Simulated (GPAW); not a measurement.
# TaF3 (Pm-3m) in GPAW: further runs

One crystal, TaF3, is run at these levels: r2SCAN, LDA, PBEsol; tasks: equation of state.

Everything below comes from runs of GPAW 26.7.0. Logs are shortened: lines on timing, memory, paths and dates and some standing lists are left out, and cuts for length are marked. The log counts tension as positive stress, the text compression.

### Step 1. Starting point

The structure is cubic, space group Pm-3m (No. 221). The conventional cell has a = 3.901 Å, b = 3.901 Å, c = 3.901 Å, α = 90.00°, β = 90.00°, γ = 90.00°. Ta (site symmetry m-3m) is surrounded by 6 F at 1.95 Å. Around F (site symmetry 4/mmm) lie 2 Ta at 1.95 Å.

### Step 2. Equation of state, r2SCAN

run.py reads:

```python
from ase import Atoms
from ase.eos import EquationOfState
from ase.io import Trajectory
from ase.units import GPa
from gpaw import GPAW, PW

atoms = Atoms(['Ta', 'F', 'F', 'F'],
              cell=[[3.9012, 0.0, 0.0],
                    [0.0, 3.9012, 0.0],
                    [0.0, 0.0, 3.9012]],
              scaled_positions=[[0.0, 0.0, 0.0],
                                [0.0, 0.0, 0.5],
                                [0.0, 0.5, 0.0],
                                [0.5, 0.0, 0.0]],
              pbc=True)

traj = Trajectory('eos.traj', 'w')
volumes, energies = [], []
for x in [0.94, 0.96, 0.98, 1.0, 1.02, 1.04, 1.06]:
    a = atoms.copy()
    a.set_cell(atoms.cell * x**(1 / 3), scale_atoms=True)
    calc = GPAW(mode=PW(800),
                xc='MGGA_X_R2SCAN+MGGA_C_R2SCAN',
                kpts={'size': (7, 7, 7), 'gamma': True},
                occupations={'name': 'fermi-dirac', 'width': 0.05},
                nbands=31,
                convergence={'density': 1e-05, 'energy': 1e-05},
                maxiter=150,
                txt=f'eos-{x:.2f}.txt')
    a.calc = calc
    energies.append(a.get_potential_energy(force_consistent=True))
    volumes.append(a.get_volume())
    p = -a.get_stress()[:3].mean() / GPa
    calc.write(f'eos-{x:.2f}.gpw')
    traj.write(a)
    print(f'{x:.2f} {volumes[-1]:10.4f} A^3 {energies[-1]:14.6f} eV {p:9.3f} GPa', flush=True)

v0, e0, B = EquationOfState(volumes, energies, eos='birchmurnaghan').fit()
print(f'V0 = {v0:.4f} A^3, E0 = {e0:.6f} eV, B0 = {B / GPa:.2f} GPa')
```

Potentials or basis: GPAW PAW data sets (gpaw-data 1.2.1), pw.

On the command line:

```console
> OMP_NUM_THREADS=1 python run.py
```

Standard output:

```text
__  _  _
 | _ |_)|_||  |
 |__||  | ||/\| - 26.7.0

Input parameters:
  mode=PW(ecut=800.0),
  convergence={'density': 1e-05, 'energy': 1e-05},
  kpts=MonkhorstPack(size=(7, 7, 7), gamma=True),
  maxiter=150,
  nbands=31,
  occupations=Occupations(name='fermi-dirac', width=0.05),
  xc=XC(name='MGGA_X_R2SCAN+MGGA_C_R2SCAN')

Diagonalizing LCAO Hamiltonian
Converting LCAO to pw mode
   .--------.
  /|        |
 * |        |
 | |        |
 | |        |
 F .--------.
 |F        /
 Ta--F----*

Atoms  # Å, Bohr magnetons
|   | symbol |        x |        y |        z |    initial magnetic moments |
|---|--------|----------|----------|----------|-----------------------------|
| 0 |     Ta | 0.000000 | 0.000000 | 0.000000 | ( 0.0000,  0.0000,  0.0000) |
| 1 |      F | 0.000000 | 0.000000 | 1.910781 | ( 0.0000,  0.0000,  0.0000) |
| 2 |      F | 0.000000 | 1.910781 | 0.000000 | ( 0.0000,  0.0000,  0.0000) |
| 3 |      F | 1.910781 | 0.000000 | 0.000000 | ( 0.0000,  0.0000,  0.0000) |

Unit cell  # Å
| periodic |        x |        y |        z |  lengths |    angles |
|----------|----------|----------|----------|----------|-----------|
|      yes | 3.821561 | 0.000000 | 0.000000 | 3.821561 | 90.000000 |
|      yes | 0.000000 | 3.821561 | 0.000000 | 3.821561 | 90.000000 |
|      yes | 0.000000 | 0.000000 | 3.821561 | 3.821561 | 90.000000 |

Number of symmetries: 48
Symmetry operations  # r_c * U_cc + t_c -> r_c
|    | kind |            matrix            |
|----|------|------------------------------|
|  0 |  E   |  1, 0, 0,  0, 1, 0,  0, 0, 1 |
|  1 |  σ   |  1, 0, 0,  0, 1, 0,  0, 0,-1 |
|  2 |  σ   |  1, 0, 0,  0, 0, 1,  0, 1, 0 |
|  3 |  C4  |  1, 0, 0,  0, 0, 1,  0,-1, 0 |
|  4 |  C4  |  1, 0, 0,  0, 0,-1,  0, 1, 0 |
|  5 |  σ   |  1, 0, 0,  0, 0,-1,  0,-1, 0 |
|  6 |  σ   |  1, 0, 0,  0,-1, 0,  0, 0, 1 |
|  7 |  C2  |  1, 0, 0,  0,-1, 0,  0, 0,-1 |
|  8 |  σ   |  0, 1, 0,  1, 0, 0,  0, 0, 1 |
|  9 |  C2  |  0, 1, 0,  1, 0, 0,  0, 0,-1 |
| 10 |  C3  |  0, 1, 0,  0, 0, 1,  1, 0, 0 |
| 11 |  S6  |  0, 1, 0,  0, 0, 1, -1, 0, 0 |
| 12 |  S6  |  0, 1, 0,  0, 0,-1,  1, 0, 0 |
| 13 |  C3  |  0, 1, 0,  0, 0,-1, -1, 0, 0 |
| 14 |  C4  |  0, 1, 0, -1, 0, 0,  0, 0, 1 |
| 15 |  S4  |  0, 1, 0, -1, 0, 0,  0, 0,-1 |
| 16 |  C3  |  0, 0, 1,  1, 0, 0,  0, 1, 0 |
| 17 |  S6  |  0, 0, 1,  1, 0, 0,  0,-1, 0 |
| 18 |  σ   |  0, 0, 1,  0, 1, 0,  1, 0, 0 |
| 19 |  C4  |  0, 0, 1,  0, 1, 0, -1, 0, 0 |
| 20 |  C2  |  0, 0, 1,  0,-1, 0,  1, 0, 0 |
| 21 |  S4  |  0, 0, 1,  0,-1, 0, -1, 0, 0 |
| 22 |  S6  |  0, 0, 1, -1, 0, 0,  0, 1, 0 |
| 23 |  C3  |  0, 0, 1, -1, 0, 0,  0,-1, 0 |
| 24 |  S6  |  0, 0,-1,  1, 0, 0,  0, 1, 0 |
| 25 |  C3  |  0, 0,-1,  1, 0, 0,  0,-1, 0 |
| 26 |  C4  |  0, 0,-1,  0, 1, 0,  1, 0, 0 |
| 27 |  σ   |  0, 0,-1,  0, 1, 0, -1, 0, 0 |
| 28 |  S4  |  0, 0,-1,  0,-1, 0,  1, 0, 0 |
| 29 |  C2  |  0, 0,-1,  0,-1, 0, -1, 0, 0 |
| 30 |  C3  |  0, 0,-1, -1, 0, 0,  0, 1, 0 |
| 31 |  S6  |  0, 0,-1, -1, 0, 0,  0,-1, 0 |
| 32 |  C4  |  0,-1, 0,  1, 0, 0,  0, 0, 1 |
| 33 |  S4  |  0,-1, 0,  1, 0, 0,  0, 0,-1 |
| 34 |  S6  |  0,-1, 0,  0, 0, 1,  1, 0, 0 |
| 35 |  C3  |  0,-1, 0,  0, 0, 1, -1, 0, 0 |
| 36 |  C3  |  0,-1, 0,  0, 0,-1,  1, 0, 0 |
| 37 |  S6  |  0,-1, 0,  0, 0,-1, -1, 0, 0 |
| 38 |  σ   |  0,-1, 0, -1, 0, 0,  0, 0, 1 |
| 39 |  C2  |  0,-1, 0, -1, 0, 0,  0, 0,-1 |
| 40 |  σ   | -1, 0, 0,  0, 1, 0,  0, 0, 1 |
| 41 |  C2  | -1, 0, 0,  0, 1, 0,  0, 0,-1 |
| 42 |  C2  | -1, 0, 0,  0, 0, 1,  0, 1, 0 |
| 43 |  S4  | -1, 0, 0,  0, 0, 1,  0,-1, 0 |
| 44 |  S4  | -1, 0, 0,  0, 0,-1,  0, 1, 0 |
| 45 |  C2  | -1, 0, 0,  0, 0,-1,  0,-1, 0 |
| 46 |  C2  | -1, 0, 0,  0,-1, 0,  0, 0, 1 |
| 47 |  i   | -1, 0, 0,  0,-1, 0,  0, 0,-1 |

BZ-sampling:
  Number of BZ points: 343
  Number of IBZ points: 20

  Monkhorst-Pack size: [7, 7, 7]
  Monkhorst-Pack shift: [0, 0, 0]

K-points  # in reciprocal-cell coordinates
|     |                                coordinates |     weight |
|-----|--------------------------------------------|------------|
|   0 | (  0.00000000,   0.00000000,   0.00000000) | 0.00291545 |
|   1 | (  0.14285714,   0.00000000,   0.00000000) | 0.01749271 |
|   2 | (  0.14285714,   0.14285714,   0.00000000) | 0.03498542 |
|   3 | (  0.14285714,   0.14285714,   0.14285714) | 0.02332362 |
|   4 | (  0.28571429,   0.00000000,   0.00000000) | 0.01749271 |
|   5 | (  0.28571429,   0.14285714,   0.00000000) | 0.06997085 |
|   6 | (  0.28571429,   0.14285714,   0.14285714) | 0.06997085 |
|   7 | (  0.28571429,   0.28571429,   0.00000000) | 0.03498542 |
|   8 | (  0.28571429,   0.28571429,   0.14285714) | 0.06997085 |
|   9 | (  0.28571429,   0.28571429,   0.28571429) | 0.02332362 |
| ... |                                            |            |
|  19 | (  0.42857143,   0.42857143,   0.42857143) | 0.02332362 |

Plane wave coefficients: 2897
Cutoff: 800.0 eV

Spin-components: 1 (collinear spins)
Bands:           31
Projectors:      21
Spin-degeneracy: 2
Datatype:        complex128

Parallelization:
  kpt:    1
  domain: 1
  band:   1

Density:
  Valence electrons: 34.0
  Components: 1
  Grid points: [25 25 25]
  Charge: 0.0  # |e|

Potential:
  Grid points: [25 25 25]

species:
  Ta:
    name:    Tantalum
    Z:       73.0
    valence: 13
    core:    60
    charge:  0.0  # [|e|]
    compensation charges:
      type: gauss
      rc: 0.42  # [Å]
      lmax: 2
    cutoffs:
      filter: 2.36  # [Å]
      core: 3.45  # [Å]
    projectors
    | kind |    occ | energy [eV] | rcut [Å] |
    |------|--------|-------------|----------|
    |   5s |  2.000 |     -72.790 |    1.365 |
    |   6s |  2.000 |      -5.429 |    1.365 |
    |   5p |  6.000 |     -39.427 |    1.349 |
    |   6p |  0.000 |      -1.396 |    1.349 |
    |   5d |  3.000 |      -3.603 |    1.307 |
    |    d |        |      23.609 |    1.307 |

    Using partial waves for Ta as LCAO basis

  F:
    name:    Fluorine
    Z:       9.0
    valence: 7
    core:    2
    charge:  0.0  # [|e|]
    compensation charges:
      type: gauss
      rc: 0.20  # [Å]
      lmax: 2
    cutoffs:
      filter: 1.14  # [Å]
      core: 0.74  # [Å]
    projectors
    | kind |    occ | energy [eV] | rcut [Å] |
    |------|--------|-------------|----------|
    |   2s |  2.000 |     -29.898 |    0.635 |
    |   2p |  5.000 |     -11.110 |    0.635 |
    |    s |        |      -2.687 |    0.635 |
    |    p |        |      16.102 |    0.635 |
    |    d |        |       0.000 |    0.635 |

    Using partial waves for F as LCAO basis

Reference energy: -432314.683757  # eV

eigensolver:
  PPCG
  Converge bands: occupied
  niter=2

density mixing:
  MSR1-Mixer
  Pratt-step length: 0.05
  Maximum mixing coefficient: 0.75
  Old densities: 10
  SVD Regularization: 0.005
  Good broyden scale: 1.0
  Trust region scale: 1.0
  Backstep threshold: 4.0
  History deletion threshold: 6.0
  Fourier metric: weight=20.0, sigma=0.015

occupation numbers:
  Fermi-Dirac:
    width: 0.0500  # eV

poisson solver:
  ecut: 6400.0  # eV

xc functional:
  name: MGGA_X_R2SCAN+MGGA_C_R2SCAN with 2 nearest neighbor stencil

convergence criteria:
[... 6 lines left out ...]
|iter     | |      energy | eigst |  dens |
|---------|-|-------------|-------|-------|
|iter:   1| |  -55.464050 | +0.17 |       |
|iter:   2| |  -42.173611 | -1.19 | -1.14 |
|iter:   3| |  -44.393018 | +0.02 | -1.14 |
|iter:   4| |  -41.264429 | -0.49 | -0.98 |
|iter:   5| |  -41.269927 | -1.94 | -1.69 |
|iter:   6| |  -41.288883 | -3.09 | -1.95 |
|iter:   7| |  -41.288772 | -4.21 | -2.88 |
|iter:   8| |  -41.288835c| -5.40 | -3.45 |
|iter:   9| |  -41.288815c| -6.79 | -4.06 |
|iter:  10| |  -41.288814c| -7.81c| -5.09c|

Converged in 10 steps
Energy contributions relative to reference atoms: (reference = -432314.683757)

Energy contributions:
  Kinetic:          94.647122
  Coulomb:         -85.463891
  Zero:             -0.058316
  External:          0.000000
  Xc:              -50.398185
  Entropy:          -0.031088
  Spinorbit:         0.000000
  ----------------------------
  Free energy:     -41.304358
  Extrapolated:    -41.288814

dipole moment: (-36.290690, -36.290690, -36.290690)  # |e|*Ang

Fermi level: 8.195
Eigenvalues  # (at kpt = [0.000, 0.000, 0.000])
| band index |      eig [eV] | occ [0-2] |
|------------|---------------|-----------|
|          0 |       -63.875 |     2.000 |
|        ... |               |           |
|         12 |        -2.107 |     2.000 |
|         13 |        -1.959 |     2.000 |
|         14 |        -1.959 |     2.000 |
|         15 |        -1.959 |     2.000 |
|         16 |         6.830 |     2.000 |
|         17 |         6.830 |     2.000 |
[... 8 lines left out ...]
|         26 |        18.151 |     0.000 |
|         27 |        18.252 |     0.000 |
|        ... |               |           |
|         30 |        25.720 |     0.000 |

No gap
No difference between direct/indirect transitions

Stress tensor  # eV/Ang^3
|         x |         y |         z |
|-----------|-----------|-----------|
| -0.217796 |  0.000000 |  0.000000 |
|  0.000000 | -0.217796 |  0.000000 |
|  0.000000 |  0.000000 | -0.217796 |

# Writing to eos-0.94.gpw (mode='')
```

Run time: 11 min. Hardware: 1 thread of Arm Neoverse V2, shared host; peak memory 0.99 GiB.

Results:

```yaml
Equilibrium_volume: "17.09 Å³/atom (rough: see the caveat)"
Bulk_modulus: 124 GPa (rough)
```

Energy against volume, from the lowest point:
```
volume (Å³/atom)  energy (meV/atom)
          13.953             259.26
          14.250             195.94
          14.547             141.46
          14.843              95.38
          15.140              56.82
          15.437              25.31
          15.734               0.00
```

Caveat: the minimum lies near or beyond the end of the volumes run; the PAW data sets were made with another functional, which shifts forces and pressure a little. The run has no spin-orbit coupling, so splittings on Ta are missing.

### Step 3. Equation of state, LDA

Edit run.py of step 2 so:

```diff
@@ -22,3 +22,3 @@
     calc = GPAW(mode=PW(800),
-                xc='MGGA_X_R2SCAN+MGGA_C_R2SCAN',
+                xc='LDA',
                 kpts={'size': (7, 7, 7), 'gamma': True},
```

Potentials or basis: the program's PAW data sets (release 1.2.1) made for this functional, pw.

On the command line:

```console
> OMP_NUM_THREADS=1 python run.py
```

Standard output:

```text
__  _  _
 | _ |_)|_||  |
 |__||  | ||/\| - 26.7.0

Input parameters:
  mode=PW(ecut=800.0),
  convergence={'density': 1e-05, 'energy': 1e-05},
  kpts=MonkhorstPack(size=(7, 7, 7), gamma=True),
  maxiter=150,
  nbands=31,
  occupations=Occupations(name='fermi-dirac', width=0.05),
  xc=XC(name='LDA')

Diagonalizing LCAO Hamiltonian
Converting LCAO to pw mode
   .--------.
  /|        |
 * |        |
 | |        |
 | |        |
 F .--------.
 |F        /
 Ta--F----*

Atoms  # Å, Bohr magnetons
|   | symbol |        x |        y |        z |    initial magnetic moments |
|---|--------|----------|----------|----------|-----------------------------|
| 0 |     Ta | 0.000000 | 0.000000 | 0.000000 | ( 0.0000,  0.0000,  0.0000) |
| 1 |      F | 0.000000 | 0.000000 | 1.910781 | ( 0.0000,  0.0000,  0.0000) |
| 2 |      F | 0.000000 | 1.910781 | 0.000000 | ( 0.0000,  0.0000,  0.0000) |
| 3 |      F | 1.910781 | 0.000000 | 0.000000 | ( 0.0000,  0.0000,  0.0000) |

Unit cell  # Å
| periodic |        x |        y |        z |  lengths |    angles |
|----------|----------|----------|----------|----------|-----------|
|      yes | 3.821561 | 0.000000 | 0.000000 | 3.821561 | 90.000000 |
|      yes | 0.000000 | 3.821561 | 0.000000 | 3.821561 | 90.000000 |
|      yes | 0.000000 | 0.000000 | 3.821561 | 3.821561 | 90.000000 |

Number of symmetries: 48
Symmetry operations  # r_c * U_cc + t_c -> r_c
|    | kind |            matrix            |
|----|------|------------------------------|
|  0 |  E   |  1, 0, 0,  0, 1, 0,  0, 0, 1 |
|  1 |  σ   |  1, 0, 0,  0, 1, 0,  0, 0,-1 |
|  2 |  σ   |  1, 0, 0,  0, 0, 1,  0, 1, 0 |
|  3 |  C4  |  1, 0, 0,  0, 0, 1,  0,-1, 0 |
|  4 |  C4  |  1, 0, 0,  0, 0,-1,  0, 1, 0 |
|  5 |  σ   |  1, 0, 0,  0, 0,-1,  0,-1, 0 |
|  6 |  σ   |  1, 0, 0,  0,-1, 0,  0, 0, 1 |
|  7 |  C2  |  1, 0, 0,  0,-1, 0,  0, 0,-1 |
|  8 |  σ   |  0, 1, 0,  1, 0, 0,  0, 0, 1 |
|  9 |  C2  |  0, 1, 0,  1, 0, 0,  0, 0,-1 |
| 10 |  C3  |  0, 1, 0,  0, 0, 1,  1, 0, 0 |
| 11 |  S6  |  0, 1, 0,  0, 0, 1, -1, 0, 0 |
| 12 |  S6  |  0, 1, 0,  0, 0,-1,  1, 0, 0 |
| 13 |  C3  |  0, 1, 0,  0, 0,-1, -1, 0, 0 |
| 14 |  C4  |  0, 1, 0, -1, 0, 0,  0, 0, 1 |
| 15 |  S4  |  0, 1, 0, -1, 0, 0,  0, 0,-1 |
| 16 |  C3  |  0, 0, 1,  1, 0, 0,  0, 1, 0 |
| 17 |  S6  |  0, 0, 1,  1, 0, 0,  0,-1, 0 |
| 18 |  σ   |  0, 0, 1,  0, 1, 0,  1, 0, 0 |
| 19 |  C4  |  0, 0, 1,  0, 1, 0, -1, 0, 0 |
| 20 |  C2  |  0, 0, 1,  0,-1, 0,  1, 0, 0 |
| 21 |  S4  |  0, 0, 1,  0,-1, 0, -1, 0, 0 |
| 22 |  S6  |  0, 0, 1, -1, 0, 0,  0, 1, 0 |
| 23 |  C3  |  0, 0, 1, -1, 0, 0,  0,-1, 0 |
[... 87 lines left out ...]
    |------|--------|-------------|----------|
    |   5s |  2.000 |     -72.979 |    1.365 |
    |   6s |  2.000 |      -5.599 |    1.365 |
    |   5p |  6.000 |     -39.590 |    1.349 |
    |   6p |  0.000 |      -1.483 |    1.349 |
    |   5d |  3.000 |      -3.794 |    1.307 |
    |    d |        |      23.417 |    1.307 |

    Using partial waves for Ta as LCAO basis

  F:
    name:    Fluorine
    Z:       9.0
    valence: 7
    core:    2
    charge:  0.0  # [|e|]
    compensation charges:
      type: gauss
      rc: 0.20  # [Å]
      lmax: 2
    cutoffs:
      filter: 1.14  # [Å]
      core: 0.74  # [Å]
    projectors
    | kind |    occ | energy [eV] | rcut [Å] |
    |------|--------|-------------|----------|
    |   2s |  2.000 |     -29.647 |    0.635 |
    |   2p |  5.000 |     -11.293 |    0.635 |
    |    s |        |      -2.435 |    0.635 |
    |    p |        |      15.918 |    0.635 |
    |    d |        |       0.000 |    0.635 |

    Using partial waves for F as LCAO basis

Reference energy: -432019.195958  # eV

eigensolver:
  PPCG
  Converge bands: occupied
  niter=2

density mixing:
  MSR1-Mixer
  Pratt-step length: 0.05
  Maximum mixing coefficient: 0.75
  Old densities: 10
  SVD Regularization: 0.005
  Good broyden scale: 1.0
  Trust region scale: 1.0
  Backstep threshold: 4.0
  History deletion threshold: 6.0
  Fourier metric: weight=20.0, sigma=0.015

occupation numbers:
  Fermi-Dirac:
    width: 0.0500  # eV

poisson solver:
  ecut: 6400.0  # eV

xc functional:
  name: None

convergence criteria:
[... 6 lines left out ...]
|iter     | |      energy | eigst |  dens |
|---------|-|-------------|-------|-------|
|iter:   1| |  -28.128682 | +0.08 |       |
|iter:   2| |  -27.833428 | -2.07 | -1.16 |
|iter:   3| |  -26.920347 | -0.85 | -1.21 |
|iter:   4| |  -26.910752 | -3.41 | -1.79 |
|iter:   5| |  -26.908850 | -3.90 | -2.13 |
|iter:   6| |  -26.908912 | -5.07 | -2.77 |
|iter:   7| |  -26.908918c| -6.29 | -3.49 |
|iter:   8| |  -26.908918c| -7.80c| -4.59 |
|iter:   9| |  -26.908918c| -8.42c| -5.25c|

Converged in 9 steps
Energy contributions relative to reference atoms: (reference = -432019.195958)

Energy contributions:
  Kinetic:          76.581496
  Coulomb:         -70.227014
  Zero:             -0.158235
  External:          0.000000
  Xc:              -33.090359
  Entropy:          -0.029611
  Spinorbit:         0.000000
  ----------------------------
  Free energy:     -26.923723
  Extrapolated:    -26.908918

dipole moment: (-36.340567, -36.340567, -36.340567)  # |e|*Ang

Fermi level: 7.653
Eigenvalues  # (at kpt = [0.000, 0.000, 0.000])
| band index |      eig [eV] | occ [0-2] |
|------------|---------------|-----------|
|          0 |       -62.273 |     2.000 |
|        ... |               |           |
|         12 |        -1.875 |     2.000 |
|         13 |        -1.774 |     2.000 |
|         14 |        -1.774 |     2.000 |
|         15 |        -1.774 |     2.000 |
|         16 |         6.258 |     2.000 |
|         17 |         6.258 |     2.000 |
[... 8 lines left out ...]
|         26 |        17.125 |     0.000 |
|         27 |        17.197 |     0.000 |
|        ... |               |           |
|         30 |        24.676 |     0.000 |

No gap
No difference between direct/indirect transitions

Stress tensor  # eV/Ang^3
|         x |         y |         z |
|-----------|-----------|-----------|
| -0.161522 | -0.000000 |  0.000000 |
| -0.000000 | -0.161522 |  0.000000 |
|  0.000000 |  0.000000 | -0.161522 |

# Writing to eos-0.94.gpw (mode='')
```

It took 3.2 min on 1 thread of Arm Neoverse V2, shared host; peak memory 0.38 GiB.

What came out:

- Equilibrium volume: 16.31 Å³/atom (rough: see the caveat)
- Bulk modulus: 126 GPa (rough)

Energy against volume, from the lowest point:
| volume (Å³/atom) | energy (meV/atom) |
| --- | --- |
| 13.953 | 168.02 |
| 14.250 | 121.41 |
| 14.547 | 83.19 |
| 14.843 | 52.72 |
| 15.140 | 29.06 |
| 15.437 | 11.71 |
| 15.734 | 0.00 |

Caveat: the minimum lies near or beyond the end of the volumes run.

### Step 4. Equation of state, PBEsol

Edit run.py of step 3 so:

```diff
@@ -4,3 +4,5 @@
 from ase.units import GPa
-from gpaw import GPAW, PW
+from gpaw import GPAW, PW, setup_paths
+
+setup_paths.insert(0, '.')
 
@@ -22,3 +24,3 @@
     calc = GPAW(mode=PW(800),
-                xc='LDA',
+                xc='PBEsol',
                 kpts={'size': (7, 7, 7), 'gamma': True},
```

Potentials or basis: PAW data sets generated in the run's folder for this functional, pw.

On the command line:

```console
> gpaw-setup -f PBEsol F Ta
> OMP_NUM_THREADS=1 python run.py
```

Wall time 3.6 min (1 thread of Arm Neoverse V2, shared host); peak memory 0.37 GiB.

Results (log left out):

| Quantity | Value |
| --- | --- |
| Equilibrium volume | 16.90 Å³/atom (rough: see the caveat) |
| Bulk modulus | 126 GPa (rough) |

Energy against volume, from the lowest point:
```csv
volume (Å³/atom),energy (meV/atom)
13.953,239.06
14.250,179.27
14.547,128.21
14.843,85.54
15.140,50.38
15.437,22.13
15.734,0.00
```

Caveat: the minimum lies near or beyond the end of the volumes run.
